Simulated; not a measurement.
This script for the DFT code, driven from Python starts 5 runs on AlP, space group F-43m. What input does the engine get in each?

`push_alp.py`:
```python
# -*- coding: utf-8 -*-
"""Energy and force of AlP as one atom is pushed off its site."""

import dft as az
import numpy as np


def main():
    vectors = np.array([
        [0.0, 2.7255, 2.7255],
        [2.7255, 0.0, 2.7255],
        [2.7255, 2.7255, 0.0],
    ])
    system = (
        az.Lattice.of(vectors)
        .atom("Al", (0.0, 0.0, 0.0))
        .atom("P", (0.25, 0.25, 0.25))
    )

    inverse = np.linalg.inv(np.array(system.lattice.vectors))
    home = np.array(system.sites[0].position)
    values = np.linspace(-0.05, 0.05, 5)
    energies, pulls = [], []
    for shift in values:
        moved = system.move(0, to=home + shift * inverse[0])
        setup = moved.calculation().kpoints(6).occupations("fixed").scf(tolerance=1e-09).forces()
        data = setup.run().report
        energies.append(data["free_energy_ev"])
        pulls.append(data["forces_ev_ang"][0][0])

    # the force is minus the slope of the free energy
    print("shift (A)   dE (eV)   force along x (eV/A)")
    for shift, e, f in zip(values, energies, pulls):
        print(f"{shift:8.3f} {e - energies[2]:10.5f} {f:12.4f}")
    print(f"stiffness from energies {2 * np.polyfit(values, energies, 2)[0]:.3f}, from forces {-np.polyfit(values, pulls, 1)[0]:.3f} eV/A^2")


if __name__ == "__main__":
    main()
```

Run 1:
```yaml
crystal:
  lattice:
    - [0.0, 2.7255, 2.7255]
    - [2.7255, 0.0, 2.7255]
    - [2.7255, 2.7255, 0.0]
  atoms:
    - { symbol: Al, position: [0.009172628875435702, -0.009172628875435702, -0.009172628875435702] }
    - { symbol: P, position: [0.25, 0.25, 0.25] }
kpoints:
  mp_grid:
    grid: [6, 6, 6]
scf:
  convergence:
    dr2_threshold: 1.0e-09
  occupations:
    method: fixed
output:
  forces: true
```

Run 2, against run 1:
```diff
-    - { symbol: Al, position: [0.009172628875435702, -0.009172628875435702, -0.009172628875435702] }
+    - { symbol: Al, position: [0.004586314437717851, -0.004586314437717851, -0.004586314437717851] }
```

Run 3, against run 1:
```diff
-    - { symbol: Al, position: [0.009172628875435702, -0.009172628875435702, -0.009172628875435702] }
+    - { symbol: Al, position: [0.0, 0.0, 0.0] }
```

Run 4, against run 1:
```diff
-    - { symbol: Al, position: [0.009172628875435702, -0.009172628875435702, -0.009172628875435702] }
+    - { symbol: Al, position: [-0.004586314437717852, 0.004586314437717852, 0.004586314437717852] }
```

Run 5, against run 1:
```diff
-    - { symbol: Al, position: [0.009172628875435702, -0.009172628875435702, -0.009172628875435702] }
+    - { symbol: Al, position: [-0.009172628875435702, 0.009172628875435702, 0.009172628875435702] }
```

```console
$ python push_alp.py
DeckWarning: basis.ecutwfc = 420 eV, auto-derived from the records' recommended cutoffs: set by Al (normal level)
shift (A)   dE (eV)   force along x (eV/A)
  -0.050    0.01299       0.5191
  -0.025    0.00325       0.2600
   0.000    0.00000       0.0000
   0.025    0.00325      -0.2600
   0.050    0.01299      -0.5191
stiffness from energies 10.393, from forces 10.386 eV/A^2
```
(Warnings from the package without file and line.)

The curvature of the energy gives 10.393 eV/Å² and the slope of the force 10.386 eV/Å², a positive curvature.

Notes:
- Of the deposited cell: the entry's cell lengths or inner coordinates differ somewhat from later room-temperature determinations.
- No functional is typed, so the default, PBE, holds.
- The structure is a deposited one; some such entries were measured under pressure or heat, so a shift against it needn't be the functional's error alone.
- All periodic images of the atom move with it, so the curvature is one diagonal element of the zone-centre force constants and no normal mode; a positive value doesn't exclude soft modes in which several atoms move.
- It ran for 5.8 s on 1 thread of Arm Neoverse V2 (shared host), peak memory 0.35 GiB.
